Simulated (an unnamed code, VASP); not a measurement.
# One calculation of CdF2, two programs

INCAR

```
SYSTEM = CdF2
PREC = Accurate
ENCUT = 600
EDIFF = 1E-6
ISMEAR = -1
SIGMA = 0.01
LREAL = .False.
LASPH = .True.
NELM = 60
ALGO = Normal
ISIF = 3
LWAVE = .False.
LCHARG = .False.
GGA = PE
IBRION = 2
NSW = 80
EDIFFG = -0.03
```

The input KPOINTS:

```
regular mesh
0
Gamma
  6 6 6
  0 0 0
```

Contents of POSCAR:

```
CdF2
1.0
    0.0000000000      2.6940000000      2.6940000000
    2.6940000000      0.0000000000      2.6940000000
    2.6940000000      2.6940000000      0.0000000000
Cd F
1 2
Direct
    0.0000000000      0.0000000000      0.0000000000
    0.2500000000      0.2500000000      0.2500000000
    0.7500000000      0.7500000000      0.7500000000
```

Input for the unnamed code:

```yaml
crystal:
  lattice:
    - [0.0, 2.694, 2.694]
    - [2.694, 0.0, 2.694]
    - [2.694, 2.694, 0.0]
  atoms:
    - { symbol: Cd, position: [0.0, 0.0, 0.0] }
    - { symbol: F, position: [0.25, 0.25, 0.25] }
    - { symbol: F, position: [0.75, 0.75, 0.75] }
kpoints:
  mp_grid:
    grid: [6, 6, 6]
hamiltonian:
  xc: pbe
  pseudopotentials:
    kind: paw
scf:
  occupations:
    method: fermi_dirac
    width: 0.01
relax:
  f_tol: 0.03
  cell:
    p_target: 0.0
```

Alike in both runs: task relaxation of cell and atoms; functional PBE; k mesh 6 × 6 × 6; occupations fermi-dirac, width 0.01 eV; no spin polarisation.

|  | VASP | unnamed code |
| --- | --- | --- |
| version | VASP 6.6.1 | unnamed code |
| potentials or method | VASP PAW PBE potentials, release 64 (Cd, F) | plane waves, PAW |
| plane-wave cutoff (eV) | 600 | 420 |
| valence electrons in the cell | 26 | 34 |

|  | VASP | unnamed code | unnamed code less VASP |
| --- | --- | --- | --- |
| relaxed volume (Å³/atom) | 13.79 | 13.72 | -0.060 |
| relaxed cell length with the largest relative difference (Å) | 3.882 | 3.876 | -0.0057 |
| energy change over the relaxation (meV/atom) | -13 | -11 | +2.2 |

The two sets of potentials don't hold the same shells in valence.

A k mesh can miss the band edges. Zero-point motion and thermal expansion aren't in these numbers. PBE usually gives volumes a little too large and moduli too small.
